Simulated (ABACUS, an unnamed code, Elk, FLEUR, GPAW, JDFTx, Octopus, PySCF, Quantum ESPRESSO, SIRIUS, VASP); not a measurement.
## One calculation of ZnSe, 12 ways

```
Se Zn
1.0
     0.00000    2.83380    2.83380
     2.83380    0.00000    2.83380
     2.83380    2.83380    0.00000
Se Zn
1 1
Cartesian
  4.2507 4.2507 4.2507
  0.0000 0.0000 0.0000
```

Alike in all runs: functional PBEsol; k mesh 8 × 8 × 8; occupations fermi-dirac, width 0.05 eV; no spin polarisation; no spin-orbit coupling. Pressure is positive in compression and, in plane waves, holds the error of the finite cutoff.

```tsv
program and potentials	plane-wave cutoff (eV)	notes	band gap (eV)	pressure (GPa)
JDFTx, PseudoDojo-SR-PBEsol-0.4.1-standard with smoothed tails	1170	18 valence electrons an atom on average	1.17	-1.18
PySCF, DZVP-MOLOPT-SR/GTH-PBE (potentials made for PBE)	-	atomic basis; potentials made for PBE; 9 valence electrons an atom on average	1.12	-
ABACUS, PseudoDojo NC SR 0.4.1 PBEsol standard, plane waves	1184	18 valence electrons an atom on average	1.17	-1.19
SIRIUS, all-electron FP-LAPW, apw+lo standard	-	-	1.17	-
Octopus, pseudodojo_pbesol (PseudoDojo 0.4, PBEsol)	-	18 valence electrons an atom on average	1.17	-
Elk, all-electron APW+lo, large basis	-	-	1.17	-
unnamed code, all-electron LAPW, scalar-relativistic	-	-	1.17	-1.11
SIRIUS, PseudoDojo 0.4.1 PBEsol standard (scalar relativistic)	1177	18 valence electrons an atom on average	1.17	-1.18
FLEUR, all-electron, FLAPW	-	-	1.17	-
GPAW, PAW data sets generated for this functional	600	9 valence electrons an atom on average	1.18	-1.15
VASP, PBE PAW files Se, Zn, 520 eV	520	potentials made for PBE; 9 valence electrons an atom on average	1.17	-0.87
Quantum ESPRESSO, GBRV 1.5 PBEsol	762	13 valence electrons an atom on average	?	?
```

Problem. Estimate from the other rows what the run with Quantum ESPRESSO, GBRV 1.5 PBEsol gave.

Solution. Band gap 1.16 eV; pressure -1.04 GPa. The other rows, which needn't bracket it: band gap 1.12 to 1.18; pressure -1.19 to -0.87.

Timing (inputs of 2 atoms): PBEsol single point in the unnamed code, 27 s on one thread. The hosts were shared with other jobs. The unnamed code was a development build. Quantum ESPRESSO was version 7.5.
